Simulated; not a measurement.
The following input was run with an electronic-structure code.

```yaml
crystal:
  lattice:
    - [5.7183826337, -3.2747478644, 0.0285630317]
    - [5.7183826337, 3.2747478644, 0.0285630317]
    - [-3.7109156731, 0.0, 6.0833596736]
  atoms:
    - { symbol: Ga, position: [0.6389868053, 0.4434702011, 0.1266873618] }
    - { symbol: Ga, position: [0.4434702011, 0.6389868053, 0.6266873618] }
    - { symbol: Ga, position: [0.2655150888, 0.1359072565, 0.1164869171] }
    - { symbol: Ga, position: [0.1359072565, 0.2655150888, 0.6164869171] }
    - { symbol: S, position: [0.9083428547, 0.0917528555, 0.9794522509] }
    - { symbol: S, position: [0.0917528555, 0.9083428547, 0.4794522509] }
    - { symbol: S, position: [0.4238811082, 0.2518059236, 0.4999364385] }
    - { symbol: S, position: [0.2518059236, 0.4238811082, 0.9999364385] }
    - { symbol: S, position: [0.5805832731, 0.758334633, 0.0102470317] }
    - { symbol: S, position: [0.758334633, 0.5805832731, 0.5102470317] }
basis:
  ecutwfc: 420
kpoints:
  mp_grid: { grid: [6, 6, 6] }
  band_path:
    path:
      - [[0.0, 0.0, 0.0], [-0.36181415, 0.36181415, 0.0]]
      - [[-0.63818585, -0.36181415, 0.0], [-0.5, -0.5, 0.0], [0.0, 0.0, 0.0], [-0.5, -0.5, 0.5], [-0.73087595, -0.26912405, 0.5]]
      - [[-0.26912405, 0.26912405, 0.5], [0.0, 0.0, 0.5], [0.0, 0.0, 0.0]]
      - [[-0.5, 0.0, 0.5], [0.0, 0.0, 0.0], [-0.5, 0.0, 0.0]]
    npoints: 14
hamiltonian:
  xc: lda
scf:
  occupations: { method: gaussian, width: 0.02 }
  n_extra_bands: 25
output:
  forces: true
  stress: true
  eigenvalues: true
  populations: true
  dos: { projected: true, de: 0.02, nscf_kmesh: { grid: [9, 9, 9] } }
  bader: true
  write_density: true
  write_potential: true
  elf: true
  volumetric_format: npy
```

Command:
```bash
dft run input.yaml --threads 2 --pin off --max-ram 5120MiB --backend cpu --events-out ev --progress --plain --runs-dir out
```

Level of theory: DFT LDA, scalar-relativistic, plane waves, PAW.

Part of what the program printed, abridged:

```
scf.n_extra_bands = 25 over 44 filled bands (N_el = 88.0): the run solves 69 bands
Pseudopotentials: kind: paw
Pseudopotential: Ga, paw, valence charge 13, recommended cutoff 420 eV (normal)
Pseudopotential: S, paw, valence charge 6, recommended cutoff 420 eV (normal)
Functional definition: SPW92
Crystal: 10 atoms, lattice volume = 228.531 Å³
Basis set: ecut = 420 eV, 4435 PW (Γ)
Bands: 69, of which v1, the nominal top of the filled ones, is band 44 counted from 1 (43 counted from 0)
Symmetry: 2 space group operations
Space group: Cc (ITA 9), of the structure as read, at distance tolerance 6.1e-5 Å
k-points: 68 of 216 (time reversal used)
Initial density: superposition of atomic densities (neutral atoms: chi_scale 0, normalization atom), corrected by the library's trained network
Initial wavefunctions: pseudopotential atomic-orbital guess
Functional: x = slater, c = lda
SCF iter   1: F=—  HF=-20051.554427 eV  |F-HF|=—  |Δ(HF+E_count)|=         —  Δρ=6.76e-3  dr2=1.14e-1  ethr=1.77e-3  ⟨swp⟩=5.9  Hψ=19827  notcnv=0  defer=454
SCF iter   2: F=—  HF=-20051.524920 eV  |F-HF|=—  |Δ(HF+E_count)|=   2.95e-2  Δρ=2.90e-3  dr2=1.51e-2  ethr=1.30e-4  ⟨swp⟩=2.1  Hψ=5818  notcnv=0  defer=1412
SCF iter   3: F=—  HF=-20051.520961 eV  |F-HF|=—  |Δ(HF+E_count)|=   3.96e-3  Δρ=7.24e-4  dr2=9.15e-4  ethr=1.72e-5  ⟨swp⟩=2.0  Hψ=4758  notcnv=0  defer=1412
SCF iter   4: F=—  HF=-20051.520866 eV  |F-HF|=—  |Δ(HF+E_count)|=   9.53e-5  Δρ=1.41e-4  dr2=6.07e-5  ethr=1.04e-6  ⟨swp⟩=2.9  Hψ=6168  notcnv=0  defer=1412
SCF iter   5: F=—  HF=-20051.520843 eV  |F-HF|=—  |Δ(HF+E_count)|=   2.31e-5  Δρ=5.32e-5  dr2=9.25e-6  ethr=6.90e-8  ⟨swp⟩=2.0  Hψ=6272  notcnv=0  defer=1412
SCF iter   6: F=—  HF=-20051.520843 eV  |F-HF|=—  |Δ(HF+E_count)|=   1.08e-7  Δρ=2.65e-5  dr2=1.81e-6  ethr=1.05e-8  ⟨swp⟩=2.0  Hψ=6210  notcnv=0  defer=1412
SCF iter   7: F=-20051.520843 eV  HF=-20051.520842 eV  |F-HF|=7.14e-8  |Δ(HF+E_count)|=   2.92e-7  Δρ=6.19e-6  dr2=8.45e-8  ethr=1.14e-10  ⟨swp⟩=13.6  Hψ=36676  notcnv=0
SCF 1 converged in 7 iterations: F = -20051.520843 eV  dr2 = 8.45e-8
SCF converged after 7 iterations
Free energy (F): -20051.520843 eV
Harris-Foulkes:  -20051.520842 eV  (|F-HF|=7.14e-8)
Internal energy: -20051.520843 eV  (E = F + TS)
E sigma→0 (E₀):  -20051.520843 eV
Fermi energy:    5.391210 eV
--- Per-component energies (eV) ---
  E_band       = -438.946792
  E_kinetic    = 1097.965965
  E_local      = -10384.494260  (includes V_loc(G=0)·N_el)
  E_nonlocal   = 1892.200019
  E_hartree    = 4706.898482
  E_xc         = -846.071768
  E_vxc        = -752.518890  (∫ρ·V_xc dr)
  E_paw        = -11074.051161  (= ΣΔE_a)
  E_vpaw       = -1705.898360  (= ΣTr[D̂ρ^β])
  E_aug_tail   = -0.000486  (compensation charges beyond the density's cutoff)
  E_ewald      = -5451.800737
  E_core_change = 7.833105  (= ΣΔE_core)
  E_smearing   =  0.000000  (= −TS)
--- Forces (eV/Å), atoms counted from 1 ---
  atom   1  Ga    -0.00178129    -0.02750097    -0.03446642
  atom   2  Ga    -0.00178129     0.02750097    -0.03446642
  atom   3  Ga    -0.00901788     0.01470074    -0.01492542
  atom   4  Ga    -0.00901788    -0.01470074    -0.01492542
  atom   5  S      0.21511053     0.13618747     0.19629004
  atom   6  S      0.21511053    -0.13618747     0.19629004
  atom   7  S     -0.02870961     0.20806100    -0.06031642
  atom   8  S     -0.02870961    -0.20806100    -0.06031642
  atom   9  S     -0.17558233     0.09571337    -0.08654573
  atom  10  S     -0.17558233    -0.09571337    -0.08654573
--- Stress (GPa, compression-positive) ---
       -4.565869       0.000000      -0.081052
        0.000000      -4.695412       0.000000
       -0.081052       0.000000      -4.665187
  P = ⅓ Tr σ = -4.6422 GPa (-46.422 kbar)
--- Band table (eV; the first three rows and the last of 68) ---
  k-point 0: bands = ["-10.3402", "-10.3153", "-10.3134", "-10.2978", "-10.2502", "-10.1242", "-10.1186", "-10.1147", "-10.0999", "-10.0983", "-10.0795", "-10.0672", "-10.0437", "-10.0337", "-10.0248", "-10.0245", "-10.0189", "-10.0166", "-10.0133", "-10.0063", "-9.1119", "-7.4985", "-7.3310", "-7.3275", "-6.7429", "-6.6466", "-2.3685", "-2.2630", "-2.0017", "0.4102", "0.5796", "0.6184", "1.1845", "1.3783", "1.3889", "2.0349", "2.2403", "2.6906", "3.1011", "3.3873", "3.6272", "3.9652", "4.1569", "4.6633", "6.1191", "6.7977", "7.4519", "7.8146", "8.8901", "9.3060", "9.6717", "9.9794", "10.0567", "10.2394", "10.7908", "10.9310", "11.0446", "11.4704", "11.6267", "11.8955", "12.1835", "12.9091", ...
  k-point 1: bands = ["-10.3363", "-10.3168", "-10.3137", "-10.2986", "-10.2463", "-10.1340", "-10.1235", "-10.1142", "-10.1011", "-10.1002", "-10.0780", "-10.0677", "-10.0438", "-10.0352", "-10.0243", "-10.0241", "-10.0178", "-10.0167", "-10.0135", "-10.0057", "-9.0259", "-7.6584", "-7.3339", "-7.3314", "-6.7185", "-6.6489", "-2.3119", "-2.2230", "-1.7458", "0.2808", "0.6235", "0.8527", "0.8634", "1.4077", "1.6211", "1.6691", "2.1005", "2.6586", "3.0999", "3.3750", "3.6369", "3.8068", "4.1187", "4.4661", "6.5780", "6.8416", "7.6345", "7.8966", "8.3925", "9.6322", "9.8712", "9.8924", "10.1641", "10.4926", "10.4927", "10.8873", "11.0108", "11.4394", "11.6032", "11.9409", "12.3960", "12.8639", ...
  k-point 2: bands = ["-10.3279", "-10.3197", "-10.3132", "-10.3018", "-10.2327", "-10.1698", "-10.1214", "-10.1142", "-10.1038", "-10.1029", "-10.0747", "-10.0691", "-10.0433", "-10.0385", "-10.0229", "-10.0225", "-10.0179", "-10.0176", "-10.0113", "-10.0055", "-8.7862", "-8.0236", "-7.3397", "-7.3390", "-6.6848", "-6.6551", "-2.1824", "-2.1299", "-1.0934", "0.2075", "0.3949", "0.5280", "1.1412", "1.3759", "1.3875", "1.7509", "2.1234", "2.1877", "2.9517", "3.3521", "3.5428", "3.6278", "4.0477", "4.2626", "7.0548", "7.1945", "8.0676", "8.1147", "8.3304", "9.1379", "9.6523", "10.1973", "10.2020", "10.4753", "10.6725", "10.8301", "11.1546", "11.5149", "11.5319", "11.9780", "12.4772", "12.7717" ...
  k-point 67: bands = ["-10.3300", "-10.3300", "-10.2921", "-10.2921", "-10.2286", "-10.2286", "-10.1061", "-10.1061", "-10.0962", "-10.0962", "-10.0775", "-10.0775", "-10.0427", "-10.0427", "-10.0278", "-10.0278", "-10.0143", "-10.0143", "-10.0068", "-10.0068", "-8.3115", "-8.3115", "-7.4383", "-7.4383", "-6.7564", "-6.7564", "-2.0893", "-2.0893", "-0.7018", "-0.7018", "0.6034", "0.6034", "1.5545", "1.5545", "1.9022", "1.9022", "2.4829", "2.4829", "2.9774", "2.9774", "3.2921", "3.2921", "4.1410", "4.1410", "7.0009", "7.0009", "7.7012", "7.7012", "8.5850", "8.5850", "9.2857", "9.2857", "9.7142", "9.7142", "10.8812", "10.8812", "11.2611", "11.2611", "12.3420", "12.3420", "12.6864", "12.6864", ...
--- Löwdin populations: 10 sites ---
  site symbol q [e]
     0     Ga     12.7356
     1     Ga     12.7356
     2     Ga     12.7283
     3     Ga     12.7283
     4      S      6.1825
     5      S      6.1825
     6      S      6.0769
     7      S      6.0769
     8      S      6.0809
     9      S      6.0809
  spilling = 0.004450 (of n_electrons = 88.000000)
--- Bader charges: 10 sites ---
  site symbol charge [e]  shift [e]
     0     Ga      1.1279     0.0033
     1     Ga      1.1279     0.0033
     2     Ga      1.1293     0.0034
     3     Ga      1.1293     0.0034
     4      S     -0.7335     0.0027
     5      S     -0.7335     0.0027
     6      S     -0.7655     0.0021
     7      S     -0.7655     0.0021
     8      S     -0.7583     0.0019
     9      S     -0.7583     0.0019
  estimated error of the sums over rays = 3.1e-4 e
```

The calculation finished and met its thresholds.

The run took 5 min on 2 threads of Arm Neoverse V2, with other jobs on the host, peak memory 1.9 GiB.